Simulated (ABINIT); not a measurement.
Input of an ABINIT 10.8.3 (patched build) run:

The input run.abi:

```
# Datasets: ground state, then fixed potential
ndtset 2

# Pseudopotentials
pp_dirpath "./"
pseudos "Ta.GGA_PBE-JTH.xml, N.GGA_PBE-JTH.xml"

# Structure
acell 3*1.0 Angstrom
rprim
     0.0000000000     2.2113230000     2.2113230000
     2.2113230000     0.0000000000     2.2113230000
     2.2113230000     2.2113230000     0.0000000000
ntypat 2
znucl 73 7
natom 2
typat 1 2
xred
     0.5000000000     0.5000000000     0.5000000000
     0.0000000000     0.0000000000     0.0000000000

# Plane-wave basis
ecut 25.0
pawecutdg 47.0

# Exchange and correlation
ixc 15

# Bands and occupations
occopt 3
tsmear 0.00183747

# Spin
nspinor 2
nspden 1
pawspnorb 1

# SCF cycle
nstep 100

# Output
iomode 3
prtwf 0
prteig 0
prtebands 0
enunit 1
prtden1 1

# Dataset 1
kptopt1 4
ngkpt1 10 10 10
nshiftk1 1
shiftk1 0.0 0.0 0.0
nband1 26
tolvrs1 1.0e-9

# Dataset 2: bands along G-X-W-K-G-L-U-W-L-K
iscf2 -2
getden2 1
nband2 34
nbdbuf2 2
tolwfr2 1.0e-12
kptopt2 -9
ndivsm2 5
prteig2 1
prtvol2 -3
kptbounds2
     0.0000000000     0.0000000000     0.0000000000
     0.5000000000     0.0000000000     0.5000000000
     0.5000000000     0.2500000000     0.7500000000
     0.3750000000     0.3750000000     0.7500000000
     0.0000000000     0.0000000000     0.0000000000
     0.5000000000     0.5000000000     0.5000000000
     0.6250000000     0.2500000000     0.6250000000
     0.5000000000     0.2500000000     0.7500000000
     0.5000000000     0.5000000000     0.5000000000
     0.3750000000     0.3750000000     0.7500000000
```

Potentials or basis: JTH PAW PBE v2.0.

Launch:

```bash
$ abinit run.abi > log 2>&1
```

Problem. Estimate the band gap on the k mesh.

Solution. None (metal or under the smearing width).

Levels at the corners of the path, in eV from the Fermi level:
```csv
point,band 15,band 16,band 17,band 18,band 19,band 20,band 21,band 22
Γ,-3.73,-3.73,-2.22,-2.22,-2.22,-2.22,-1.84,-1.84
X,-4.72,-4.72,-4.41,-4.41,2.02,2.02,3.10,3.10
W,-6.46,-6.46,-0.28,-0.28,-0.13,-0.13,3.26,3.26
K,-6.06,-6.06,-2.21,-2.21,2.22,2.22,2.58,2.58
Γ,-3.73,-3.73,-2.22,-2.22,-2.22,-2.22,-1.84,-1.84
L,-7.42,-7.42,1.68,1.68,1.75,1.75,2.16,2.16
U,-6.06,-6.06,-2.21,-2.21,2.22,2.22,2.58,2.58
W,-6.46,-6.46,-0.28,-0.28,-0.13,-0.13,3.26,3.26
L,-7.42,-7.42,1.68,1.68,1.75,1.75,2.16,2.16
K,-6.06,-6.06,-2.21,-2.21,2.22,2.22,2.58,2.58
```

Cost: the RPBE band structure with spin-orbit coupling behind this (2 atoms in its input) needed 6 min on one thread of Arm Neoverse V1. The host was shared with other jobs.
